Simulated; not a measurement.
# Sn: relaxing cell and atoms and phonons, part 2 of 2

Aim: for Sn, 2 runs in a chain (relaxing cell and atoms and phonons).

DFT PBEsol, scalar-relativistic, plane waves, PAW. Earlier steps stand in the parts before.

## Step 3: Phonons

It takes the final geometry of step 2.

input.yaml

```yaml
crystal:
  lattice:
    - [-2.9049746364, 2.9049746364, 1.5932592281]
    - [2.9049746364, -2.9049746364, 1.5932592281]
    - [2.9049746364, 2.9049746364, -1.5932592281]
  atoms:
    - { symbol: Sn, position: [0.0, 0.0, 0.0] }
    - { symbol: Sn, position: [0.25, 0.75, 0.5] }
scf:
  occupations: { method: gaussian, width: 0.05 }
output: {}
hamiltonian:
  xc: pbesol
kpoints:
  mp_grid: { grid: [14, 14, 14], shift: [0.5, 0.5, 0.5] }
phonons:
  method: fd
  supercell: [1, 1, 1]
  rigid_motions: translations
  eigenvectors: true
```

On the command line:

```sh
> dft run input.yaml --threads 4 --pin off --max-ram 8192MiB --backend cpu --events-out ev --progress --plain --runs-dir out
```

What it wrote:

```text
Warning: RAYON_NUM_THREADS=4 ignored (pool sized by the plan → 4); use --threads N
Engine: dft, x86_64-unknown-linux-gnu
Pseudopotentials: kind: paw
Pseudopotential: Sn, paw, valence charge 14, recommended cutoff 420 eV (normal), Sn.paw
Functional definition: PBEsol
  exchange = pbesol_x
  correlation = pbesol_c
Crystal: 2 atoms, lattice volume = 53.781 Å³
Basis set: ecut = 420 eV, 1061 PW (Γ), exchange–correlation on 60×60×60 points (8 copies of the dense FFT grid, shifted against one another)
Bands: 18, of which v1, the nominal top of the filled ones, is band 14 counted from 1 (13 counted from 0)
Symmetry: 16 space group operations
k-points: 240 of 2744
Non-local potential: Sn, projectors of the file, l = 0: 2, l = 1: 2, l = 2: 2, l = 3: 2
PAW form: soft (Blöchl's): semilocal exchange-correlation on the pseudo side does not see the compensation charge
PAW frozen core: Sn, regenerated for the run's functional, and the local potential with it (the file was generated under x = pbe(κ = 0.804, μ = 0.2195149727645171), c = pbe(β = 0.06672455060314922))
PAW one-centre angular grid: Sn, 590 points (default); XC on 64 Gauss nodes
Initial density: superposition of atomic densities (neutral atoms: chi_scale 0, normalization atom), corrected by the library's trained network
Initial wavefunctions: pseudopotential atomic-orbital guess
Functional: x = pbesol(κ = 0.804, μ = 0.12345679012345678), c = pbesol(β = 0.046)
SCF iter   1: F=—  HF=-11899.564974 eV  |F-HF|=—  |Δ(HF+E_count)|=         —  Δρ=2.57e-3  dr2=2.50e-3  ethr=1.77e-3  ⟨swp⟩=6.0  Hψ=21986  notcnv=0
preconditioner: auto → Kerker (q_TF=auto, 2.447 Å⁻¹)  [metal: Δε(μ)=0.028 eV  Ē_g=20.179 eV  σ=0.050 eV  W_gap=0.30  n_scr=16 (ndim 8)  ℏωp=26.8 eV  f_vac=0.000  D(μ)=0.57/eV (n_scr^D=0)]
SCF iter   2: F=—  HF=-11899.562032 eV  |F-HF|=—  |Δ(HF+E_count)|=   2.94e-3  Δρ=1.62e-3  dr2=1.03e-3  ethr=8.94e-6  ⟨swp⟩=2.1  Hψ=8134  notcnv=0  defer=2
SCF iter   3: F=—  HF=-11899.561748 eV  |F-HF|=—  |Δ(HF+E_count)|=   2.84e-4  Δρ=7.26e-4  dr2=1.52e-4  ethr=3.68e-6  ⟨swp⟩=2.0  Hψ=7682  notcnv=0  defer=2
SCF iter   4: F=—  HF=-11899.561634 eV  |F-HF|=—  |Δ(HF+E_count)|=   1.14e-4  Δρ=3.31e-4  dr2=4.39e-5  ethr=5.42e-7  ⟨swp⟩=2.0  Hψ=7637  notcnv=0  defer=2
SCF iter   5: F=—  HF=-11899.561617 eV  |F-HF|=—  |Δ(HF+E_count)|=   1.65e-5  Δρ=1.89e-4  dr2=1.42e-5  ethr=1.57e-7  ⟨swp⟩=2.0  Hψ=7431  notcnv=0  defer=2
SCF iter   6: F=—  HF=-11899.561609 eV  |F-HF|=—  |Δ(HF+E_count)|=   8.04e-6  Δρ=6.88e-5  dr2=1.76e-6  ethr=5.05e-8  ⟨swp⟩=2.1  Hψ=6755  notcnv=0  defer=2
SCF iter   7: F=—  HF=-11899.561608 eV  |F-HF|=—  |Δ(HF+E_count)|=   1.23e-6  Δρ=1.67e-5  dr2=8.35e-8  ethr=6.30e-9  ⟨swp⟩=2.0  Hψ=7576  notcnv=0  defer=2
SCF iter   8: F=—  HF=-11899.561608 eV  |F-HF|=—  |Δ(HF+E_count)|=   5.17e-8  Δρ=3.52e-6  dr2=4.10e-9  ethr=2.98e-10  ⟨swp⟩=2.0  Hψ=6937  notcnv=0  defer=2
SCF iter   9: F=-11899.561608 eV  HF=-11899.561608 eV  |F-HF|=3.64e-12  |Δ(HF+E_count)|=   2.68e-9  Δρ=1.72e-7  dr2=1.97e-11  ethr=1.00e-12  ⟨swp⟩=4.7  Hψ=21050  notcnv=0
SCF 1 converged in 9 iterations: F = -11899.561608 eV  dr2 = 1.97e-11
Symmetry: 4 space group operations
k-points: 427 of 2744 (time reversal used)
Initial density: handed on by an earlier stage of this run
Initial wavefunctions: those handed on with the density
iter 1 solved again at ethr=1.83e-8 eV; its pass at ethr=3.10e-3 eV (dr2=5.13e-6 eV) is discarded
SCF iter   1: F=—  HF=-11899.561606 eV  |F-HF|=—  |Δ(HF+E_count)|=         —  Δρ=5.75e-5  dr2=9.88e-7  ethr=1.83e-8  ⟨swp⟩=3.1  Hψ=49487  notcnv=0  defer=74
preconditioner: auto → Kerker (q_TF=auto, 2.447 Å⁻¹)  [metal: Δε(μ)=0.031 eV  Ē_g=20.238 eV  σ=0.050 eV  W_gap=0.33  n_scr=16 (ndim 8)  ℏωp=26.8 eV  f_vac=0.000  D(μ)=0.57/eV (n_scr^D=0)]
SCF iter   2: F=—  HF=-11899.561606 eV  |F-HF|=—  |Δ(HF+E_count)|=   2.82e-7  Δρ=3.47e-5  dr2=4.06e-7  ethr=3.53e-9  ⟨swp⟩=1.0  Hψ=7600  notcnv=0  defer=74
SCF iter   3: F=—  HF=-11899.561606 eV  |F-HF|=—  |Δ(HF+E_count)|=   7.18e-8  Δρ=2.65e-6  dr2=1.74e-9  ethr=1.45e-9  ⟨swp⟩=1.0  Hψ=7610  notcnv=0  defer=74
SCF iter   4: F=—  HF=-11899.561606 eV  |F-HF|=—  |Δ(HF+E_count)|=  9.35e-10  Δρ=9.13e-7  dr2=2.55e-10  ethr=6.23e-12  ⟨swp⟩=2.2  Hψ=13649  notcnv=0  defer=74
SCF iter   5: F=—  HF=-11899.561606 eV  |F-HF|=—  |Δ(HF+E_count)|=  5.82e-11  Δρ=2.30e-7  dr2=3.19e-11  ethr=1.00e-12  ⟨swp⟩=2.8  Hψ=14367  notcnv=0  defer=74
SCF iter   6: F=-11899.561606 eV  HF=-11899.561606 eV  |F-HF|=0.00e0  |Δ(HF+E_count)|=  3.64e-12  Δρ=4.26e-8  dr2=9.27e-13  ethr=1.00e-12  ⟨swp⟩=5.8  Hψ=31360  notcnv=0
SCF 2 converged in 6 iterations: F = -11899.561606 eV  dr2 = 9.27e-13
Symmetry: 2 space group operations
k-points: 735 of 2744 (time reversal used)
iter 1 solved again at ethr=2.21e-8 eV; its pass at ethr=3.10e-3 eV (dr2=6.19e-6 eV) is discarded
SCF iter   1: F=—  HF=-11899.561595 eV  |F-HF|=—  |Δ(HF+E_count)|=         —  Δρ=7.11e-5  dr2=1.49e-6  ethr=2.21e-8  ⟨swp⟩=3.3  Hψ=85146  notcnv=0  defer=128
preconditioner: auto → Kerker (q_TF=auto, 2.447 Å⁻¹)  [metal: Δε(μ)=0.032 eV  Ē_g=20.238 eV  σ=0.050 eV  W_gap=0.33  n_scr=16 (ndim 8)  ℏωp=26.8 eV  f_vac=0.000  D(μ)=0.58/eV (n_scr^D=0)]
SCF iter   2: F=—  HF=-11899.561595 eV  |F-HF|=—  |Δ(HF+E_count)|=   3.70e-7  Δρ=4.20e-5  dr2=5.76e-7  ethr=5.33e-9  ⟨swp⟩=1.0  Hψ=13081  notcnv=0  defer=128
SCF iter   3: F=—  HF=-11899.561595 eV  |F-HF|=—  |Δ(HF+E_count)|=   6.50e-8  Δρ=4.87e-6  dr2=1.57e-8  ethr=2.06e-9  ⟨swp⟩=1.0  Hψ=13081  notcnv=0  defer=128
SCF iter   4: F=—  HF=-11899.561595 eV  |F-HF|=—  |Δ(HF+E_count)|=   1.69e-9  Δρ=1.77e-6  dr2=1.61e-9  ethr=5.61e-11  ⟨swp⟩=3.0  Hψ=23823  notcnv=0  defer=128
SCF iter   5: F=—  HF=-11899.561595 eV  |F-HF|=—  |Δ(HF+E_count)|=  2.73e-10  Δρ=2.88e-7  dr2=1.14e-10  ethr=5.74e-12  ⟨swp⟩=2.0  Hψ=14871  notcnv=0  defer=128
SCF iter   6: F=—  HF=-11899.561595 eV  |F-HF|=—  |Δ(HF+E_count)|=  2.55e-11  Δρ=9.66e-8  dr2=6.55e-12  ethr=1.00e-12  ⟨swp⟩=1.6  Hψ=14235  notcnv=0  defer=128
SCF iter   7: F=-11899.561595 eV  HF=-11899.561595 eV  |F-HF|=1.82e-12  |Δ(HF+E_count)|=    0.00e0  Δρ=3.41e-8  dr2=6.39e-13  ethr=1.00e-12  ⟨swp⟩=5.7  Hψ=51153  notcnv=0
SCF 3 converged in 7 iterations: F = -11899.561595 eV  dr2 = 6.39e-13
SCF converged after 9 iterations
Free energy (F): -11899.561608 eV
Harris-Foulkes:  -11899.561608 eV  (|F-HF|=3.64e-12)
Internal energy: -11899.560890 eV  (E = F + TS)
E sigma→0 (E₀):  -11899.561249 eV
Entropy (-TS):   -0.000718 eV (-0.359 meV/atom)
Fermi energy:    10.699405 eV
--- Per-component energies (eV) ---
  E_band       = -163.376447
  E_kinetic    = 374.502846
  E_local      = -1690.742040  (includes V_loc(G=0)·N_el)
  E_nonlocal   = -61.118404
  E_hartree    = 1058.614087
  E_xc         = -758.970053
  E_vxc        = -194.434235  (∫ρ·V_xc dr)
  E_paw        = -8129.821326  (= ΣΔE_a)
  E_vpaw       = -708.812573  (= ΣTr[D̂ρ^β])
  E_aug_tail   = -0.000001  (compensation charges beyond the density's cutoff)
  E_ewald      = -2692.595679
  E_core_change = 0.569680  (= ΣΔE_core)
  E_smearing   = -0.000718  (= −TS)
  E_closure    = -0.000000  (closes the sum)
  Σ components = -11899.561608   (vs F -11899.561608, Δ=0.00e0)
--- Forces (eV/Å), atoms counted from 1 ---
  atom   1  Sn     0.00000000    -0.00000000     0.00000000
  atom   2  Sn    -0.00000000    -0.00000000     0.00000000
  max |Σ_I F_I| component: 5.55e-17 eV/Å
--- Band table (eV; the first three rows and the last of 240) ---
  k-point 0: bands = ["-10.8702", "-10.7648", "-10.7386", "-10.7077", "-10.5805", "-10.5764", "-10.5608", "-10.5592", "-10.4729", "-10.3626", "-0.3741", "6.7786", "8.8679", "9.1671", "13.9588", "16.2678", "16.5908", "16.8055"]
  k-point 1: bands = ["-10.8575", "-10.7677", "-10.7280", "-10.7166", "-10.5851", "-10.5676", "-10.5593", "-10.5546", "-10.4806", "-10.3750", "-0.2343", "5.9349", "9.0324", "9.7501", "14.5971", "15.5287", "16.0784", "16.5120"]
  k-point 2: bands = ["-10.8370", "-10.7712", "-10.7297", "-10.7098", "-10.5962", "-10.5557", "-10.5556", "-10.5478", "-10.4929", "-10.3940", "-0.0012", "5.0263", "9.3044", "10.2909", "14.6648", "15.3339", "15.6019", "16.2522"]
  k-point 239: bands = ["-10.7911", "-10.7905", "-10.6089", "-10.5949", "-10.5878", "-10.5841", "-10.5682", "-10.5581", "-10.5548", "-10.5522", "3.0140", "3.1842", "5.8728", "6.0457", "15.6679", "15.6705", "19.9766", "20.1950"]
--- Phonons: 2 displaced members + reference (amplitude 0.0025 Å, Σ member SCF iterations 13) ---
  symmetry images taken by strict's conditions (phonons.symmetry_images: auto; settled by no image being taken that strict refuses)
  ASR residual: 1.306e-5 → 0.000e0 eV/Å²; symmetrization residual: 1.776e-15 eV/Å²
  largest component of a force at the reference: 3.5e-17 eV/Å
  ASR residual per site (eV/Å²): 1.31e-5 1.31e-5
  Γ frequencies (cm⁻¹): 0.00 0.00 0.00 52.96 140.89 140.89
  density of states and harmonic sums: on the 22×22×15 q-mesh, interpolated from the force constants of a 1×1×1 supercell (no non-analytic term)
  largest difference from the sums on the solved wave vectors: F 7.22e-1 eV, S 9.81e-4 and C_V 2.58e-4 eV/K
  zero-point energy: 0.028225 eV/cell   skipped modes (ω ≤ 0): 3   left out of the sums: 6.89e-5 of the cell's modes: C_V's classical limit lies that fraction below 3 k_B per atom; for a crystal, a wire or a layer, F and S can be off by more, and a phonons.interpolated_qmesh denser along its periods is the remedy for the sampling
```

Wall time 25 s (4 threads of Intel Xeon Platinum 8259CL at 2.50GHz (Skylake/Cascade Lake), shared host); peak memory 1.1 GiB.

The optical modes at Γ, the three translations left out (i: imaginary):

| cm⁻¹ | THz | modes |
| --- | --- | --- |
| 53 | 1.59 | 1 |
| 141 | 4.22 | 2 |

Displacements in the lowest optical mode (53 cm⁻¹), eigenvector over the root of the mass, scaled so that the longest move is 1.

| atom | x | y | z |
| --- | --- | --- | --- |
| Sn1 | 0.00 | 0.00 | 1.00 |
| Sn2 | 0.00 | 0.00 | -1.00 |

Displacements in the highest mode (141 cm⁻¹), eigenvector over the root of the mass, scaled so that the longest move is 1. It is one member of a degenerate level, so its direction within the level is arbitrary.

| atom | x | y | z |
| --- | --- | --- | --- |
| Sn1 | 0.00 | -1.00 | 0.00 |
| Sn2 | 0.00 | 1.00 | 0.00 |

## Step 4: Summary of results

The summary covers parts 1 to 2.

```
step  volume (Å³/atom)  pressure (GPa)  energy (eV)  gap on the mesh (eV)  time
   2             26.89             0.0   -11899.561                   n/a  12 s
```

| quantity | value |
| --- | --- |
| relaxed cell, step 2 (conventional) | a = 5.810 Å, b = 5.810 Å, c = 3.187 Å, α = 90.00°, β = 90.00°, γ = 90.00° |
| optical modes at Γ | 53 to 141 cm⁻¹ |

What this shows: All optical modes at Γ are real, so no distortion that keeps the cell lowers the energy to second order; that says nothing of other wave vectors. Against the measured lattice constant a of Sn, 5.8315 Å (a printed reference work, data compilation), the calculated 5.810 Å is off by -0.4 %. A measured lattice constant c of Sn is 3.182 Å (quoted in “Diffuse scattering in metallic tin polymorphs”, 2013, arxiv:1310.3080); the calculated 3.187 Å misses it by +0.1 %. That is the cell relaxed with PBEsol, without thermal expansion or zero-point motion.
